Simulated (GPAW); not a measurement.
TaC:

```xyz
2
Lattice="0.0000 2.2230 2.2230 2.2230 0.0000 2.2230 2.2230 2.2230 0.0000" Properties=species:S:1:pos:R:3 pbc="T T T"
Ta    0.0000    0.0000    0.0000
C     2.2230    2.2230    2.2230
```

| Quantity | Value |
| --- | --- |
| Program | GPAW 26.7.0 |
| Task | relaxation of cell and atoms |
| Functional | PBEsol |
| Dispersion | D3(BJ) |
| Potentials or basis | PAW data sets generated in the run's folder for this functional |
| Cutoff | 800 eV |
| Basis | pw |
| k mesh | 10 × 10 × 10 |
| Occupations | fermi-dirac, width 0.05 eV |
| Spin | no spin polarisation |

At the start: pressure -7.9 GPa; volume 10.99 Å³/atom.

**Question.** Where does the relaxation end?

**Answer.** Over 3 steps the energy falls by 5.9 meV/atom and the volume is 10.73 Å³/atom (-2.3 %); space group Fm-3m (No. 225, to 0.05 Å).

The path:
```tsv
step	energy change (eV)	largest force (eV/Å)	pressure (GPa)	volume (Å³)
1	0.0000	0.0000	-7.87	21.97
2	-0.0091	0.0000	-4.00	21.72
3	-0.0119	0.0000	0.10	21.47
```

Final structure:
```cif
data_structure
_symmetry_space_group_name_H-M 'P 1'
_symmetry_Int_Tables_number 1
_cell_length_a 3.1196
_cell_length_b 3.1196
_cell_length_c 3.1196
_cell_angle_alpha 60.000
_cell_angle_beta 60.000
_cell_angle_gamma 60.000
_cell_volume 21.47
loop_
_atom_site_label
_atom_site_type_symbol
_atom_site_fract_x
_atom_site_fract_y
_atom_site_fract_z
_atom_site_occupancy
Ta1 Ta 0.00000 0.00000 0.00000 1
C1 C 0.50000 0.50000 0.50000 1
```

Caveat: the real-space grid changes only in steps as the cell moves; pairwise dispersion overbinds metals, which lowers pressure and volume.

The PBEsol+D3(BJ) cell relaxation behind this (2 atoms in its input) took 67 s on one thread of Arm Neoverse V1. The host was shared, so the time is rough.
